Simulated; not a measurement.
**Relaxation: Al2Se3**

The input file (plane waves):

```yaml
crystal:
  lattice:
    - [0.0, 6.671308, 0.0]
    - [5.78907, -3.335654, 0.0]
    - [3.748046, 0.0, -6.213218]
  atoms:
    - { symbol: Se, position: [0.75, 0.3334, 0.0] }
    - { symbol: Se, position: [0.5834, 0.3334, 0.5] }
    - { symbol: Se, position: [0.0833, 0.0, 0.0] }
    - { symbol: Se, position: [0.9167, 0.0, 0.5] }
    - { symbol: Se, position: [0.4166, 0.6666, 0.0] }
    - { symbol: Se, position: [0.25, 0.6666, 0.5] }
    - { symbol: Al, position: [0.4583, 0.0832, 0.875] }
    - { symbol: Al, position: [0.6249, 0.0832, 0.375] }
    - { symbol: Al, position: [0.125, 0.4166, 0.875] }
    - { symbol: Al, position: [0.2916, 0.4166, 0.375] }
  symmetry: { tolerance: 0.0003 }
kpoints:
  mp_grid: { grid: [4, 4, 3], shift: [0, 0, 0] }
magnetization:
  spin_polarized: false
scf:
  occupations: { method: fermi_dirac, width: 0.0266 }
  lower_state_search: "off"
hamiltonian:
  pseudopotentials: { kind: paw }
  xc: pbe
basis:
  ecutwfc: 420
  fft_grid_basis: typed
relax:
  max_steps: 60
  cell: { p_target: 20.0 }
output:
  forces: true
  stress: true
  eigenvalues: true
  populations: true
  elf: true
  write_potential: true
  volumetric_format: npy
  dos:
    e_range: [-12, 8]
    de: 0.05
    projected: { site_lists: { Al: [Al], Se: [Se] } }
  bader: false
checkpoint:
  read: saved_state
```

The command:

```bash
dft run input.yaml --threads 2 --pin off --max-ram 3584MiB --backend cpu --events-out ev --progress --plain --runs-dir out
```

Origin of the cell: a database entry, scaled a little.

The saved state is a converged single point of the same cell.

Steps («new basis» is an SCF on plane waves selected anew at the same cell):

```json
{"step": "1", "ΔH (meV/atom)": "0.0", "max force component (eV/Å)": "1.225", "P (GPa)": "6.11", "volume (Å³)": "239.96", "SCF iterations": "6", "step was": "accepted"}
{"step": "2", "ΔH (meV/atom)": "-292.9", "max force component (eV/Å)": "0.969", "P (GPa)": "15.04", "volume (Å³)": "208.79", "SCF iterations": "7", "step was": "accepted"}
{"step": "3", "ΔH (meV/atom)": "-368.3", "max force component (eV/Å)": "0.316", "P (GPa)": "24.72", "volume (Å³)": "184.99", "SCF iterations": "7", "step was": "accepted"}
{"step": "4", "ΔH (meV/atom)": "-379.0", "max force component (eV/Å)": "0.258", "P (GPa)": "20.41", "volume (Å³)": "191.66", "SCF iterations": "6", "step was": "accepted"}
{"step": "5", "ΔH (meV/atom)": "-381.6", "max force component (eV/Å)": "0.052", "P (GPa)": "20.06", "volume (Å³)": "191.02", "SCF iterations": "5", "step was": "accepted"}
{"step": "6", "ΔH (meV/atom)": "-381.7", "max force component (eV/Å)": "0.018", "P (GPa)": "19.98", "volume (Å³)": "190.97", "SCF iterations": "5", "step was": "accepted"}
{"step": "7", "ΔH (meV/atom)": "-381.8", "max force component (eV/Å)": "0.005", "P (GPa)": "20.01", "volume (Å³)": "190.95", "SCF iterations": "5", "step was": "accepted"}
{"step": "8", "ΔH (meV/atom)": "-381.8", "max force component (eV/Å)": "0.013", "P (GPa)": "20.02", "volume (Å³)": "190.92", "SCF iterations": "7", "step was": "accepted"}
{"step": "9", "ΔH (meV/atom)": "-381.8", "max force component (eV/Å)": "0.010", "P (GPa)": "19.99", "volume (Å³)": "190.86", "SCF iterations": "6", "step was": "accepted"}
{"step": "10", "ΔH (meV/atom)": "-381.8", "max force component (eV/Å)": "0.012", "P (GPa)": "19.95", "volume (Å³)": "190.86", "SCF iterations": "8", "step was": "accepted"}
{"step": "11", "ΔH (meV/atom)": "-381.8", "max force component (eV/Å)": "0.005", "P (GPa)": "20.02", "volume (Å³)": "190.75", "SCF iterations": "5", "step was": "accepted"}
{"step": "12", "ΔH (meV/atom)": "-381.5", "max force component (eV/Å)": "0.005", "P (GPa)": "20.00", "volume (Å³)": "190.75", "SCF iterations": "6", "step was": "new basis"}
```

Step 1, with forces in eV/Å:

```xyz
10
Lattice="0.000 6.671 0.000 5.789 -3.336 0.000 3.748 0.000 -6.213" Properties=species:S:1:pos:R:3:forces:R:3 pbc="T T T" step=1
Se    1.930    3.891    0.000    0.682   -0.581    0.834
Se    3.804    2.780   -3.107    0.682    0.581    0.834
Se    0.000    0.556    0.000    0.133    0.099   -0.031
Se    1.874    6.116   -3.107    0.133   -0.099   -0.031
Se    3.859    0.556    0.000    0.432    0.865    0.667
Se    5.733   -0.556   -3.107    0.432   -0.865    0.667
Al    3.761    2.780   -5.437   -0.141   -1.225   -0.637
Al    1.887    3.891   -2.330   -0.141    1.225   -0.637
Al    5.691   -0.556   -5.437   -1.107    0.856   -0.833
Al    3.817    0.556   -2.330   -1.107   -0.856   -0.833
```

Step 2, with forces in eV/Å:

```xyz
10
Lattice="0.000 6.346 0.000 5.530 -3.173 -0.009 3.590 0.000 -5.954" Properties=species:S:1:pos:R:3:forces:R:3 pbc="T T T" step=2
Se    1.950    3.634    0.066    0.955   -0.408    0.384
Se    3.745    2.713   -2.911    0.955    0.408    0.384
Se   -0.084    0.482   -0.082   -0.440   -0.274   -0.327
Se    1.711    5.865   -3.059   -0.440    0.274   -0.327
Se    3.707    0.652    0.044    0.201    0.969    0.445
Se    5.502   -0.652   -2.933    0.201   -0.969    0.445
Al    3.604    2.585   -5.218   -0.257   -0.537   -0.145
Al    1.810    3.761   -2.240   -0.257    0.537   -0.145
Al    5.399   -0.487   -5.243   -0.459    0.349   -0.357
Al    3.604    0.487   -2.266   -0.459   -0.349   -0.357
```

Step 3, with forces in eV/Å:

```xyz
10
Lattice="0.000 6.079 0.000 5.274 -3.039 -0.034 3.451 0.000 -5.792" Properties=species:S:1:pos:R:3:forces:R:3 pbc="T T T" step=3
Se    2.007    3.405    0.106    0.184    0.218   -0.316
Se    3.732    2.674   -2.790    0.184   -0.218   -0.316
Se   -0.203    0.395   -0.154   -0.144   -0.091   -0.043
Se    1.522    5.683   -3.050   -0.144    0.091   -0.043
Se    3.545    0.779    0.074    0.101    0.109    0.170
Se    5.270   -0.779   -2.822    0.101   -0.109    0.170
Al    3.467    2.432   -5.083   -0.269    0.050    0.140
Al    1.741    3.646   -2.187   -0.269   -0.050    0.140
Al    5.135   -0.447   -5.129    0.127   -0.074    0.048
Al    3.410    0.447   -2.233    0.127    0.074    0.048
```

Step 4, with forces in eV/Å:

```xyz
10
Lattice="0.000 6.169 0.000 5.353 -3.084 -0.003 3.469 0.000 -5.806" Properties=species:S:1:pos:R:3:forces:R:3 pbc="T T T" step=4
Se    2.010    3.482    0.095    0.251   -0.012   -0.038
Se    3.745    2.686   -2.808    0.251    0.012   -0.038
Se   -0.183    0.407   -0.139   -0.112   -0.086   -0.026
Se    1.551    5.762   -3.042   -0.112    0.086   -0.026
Se    3.602    0.771    0.102    0.024    0.258    0.108
Se    5.336   -0.771   -2.801    0.024   -0.258    0.108
Al    3.480    2.474   -5.101   -0.134   -0.076   -0.025
Al    1.746    3.695   -2.198   -0.134    0.076   -0.025
Al    5.189   -0.453   -5.122   -0.028    0.034   -0.018
Al    3.455    0.453   -2.219   -0.028   -0.034   -0.018
```

Step 5, with forces in eV/Å:

```xyz
10
Lattice="0.000 6.187 0.000 5.329 -3.093 0.029 3.419 0.000 -5.775" Properties=species:S:1:pos:R:3:forces:R:3 pbc="T T T" step=5
Se    2.021    3.502    0.084    0.018    0.009   -0.014
Se    3.730    2.685   -2.804    0.018   -0.009   -0.014
Se   -0.193    0.386   -0.125   -0.007    0.049   -0.009
Se    1.516    5.801   -3.013   -0.007   -0.049   -0.009
Se    3.586    0.810    0.145    0.030    0.033    0.052
Se    5.295   -0.810   -2.743    0.030   -0.033    0.052
Al    3.425    2.474   -5.098   -0.022   -0.006   -0.028
Al    1.715    3.713   -2.210   -0.022    0.006   -0.028
Al    5.138   -0.455   -5.068   -0.019   -0.017   -0.001
Al    3.428    0.455   -2.181   -0.019    0.017   -0.001
```

Step 6, with forces in eV/Å:

```xyz
10
Lattice="0.000 6.190 0.000 5.331 -3.095 0.028 3.421 0.000 -5.769" Properties=species:S:1:pos:R:3:forces:R:3 pbc="T T T" step=6
Se    2.024    3.508    0.079   -0.009    0.018    0.007
Se    3.734    2.682   -2.806   -0.009   -0.018    0.007
Se   -0.193    0.391   -0.127    0.011    0.005    0.003
Se    1.518    5.799   -3.012    0.011   -0.005    0.003
Se    3.586    0.820    0.153    0.011    0.002    0.001
Se    5.296   -0.820   -2.732    0.011   -0.002    0.001
Al    3.427    2.480   -5.100    0.003    0.011   -0.014
Al    1.716    3.710   -2.215    0.003   -0.011   -0.014
Al    5.140   -0.453   -5.059   -0.016   -0.015    0.003
Al    3.429    0.453   -2.174   -0.016    0.015    0.003
```

Step 12, with forces in eV/Å:

```xyz
10
Lattice="0.000 6.184 0.000 5.301 -3.092 0.059 3.369 0.000 -5.781" Properties=species:S:1:pos:R:3:forces:R:3 pbc="T T T" step=12
Se    2.011    3.529    0.086   -0.001    0.000   -0.003
Se    3.695    2.655   -2.804   -0.001    0.000   -0.003
Se   -0.164    0.407   -0.180    0.005    0.001    0.003
Se    1.520    5.777   -3.071    0.005   -0.001    0.003
Se    3.563    0.827    0.186   -0.001    0.000    0.002
Se    5.248   -0.827   -2.705   -0.001    0.000    0.002
Al    3.373    2.475   -5.100   -0.001   -0.002    0.001
Al    1.688    3.709   -2.210   -0.001    0.002    0.001
Al    5.063   -0.441   -5.019   -0.002    0.001   -0.003
Al    3.379    0.441   -2.129   -0.002   -0.001   -0.003
```

```
Enthalpy lowered by     : 381.5 meV/atom
Volume change           : -20.51 %
Final pressure          : 20.00 GPa
Relaxation steps listed : 12
```

Caveats: the relaxation held the start's symmetry, so the end may be a saddle point.

The run took 88 s on 2 threads of Intel(R) Xeon(R) Platinum 8488C (Sapphire Rapids), on a shared host, peak memory 0.68 GiB, from a saved density.
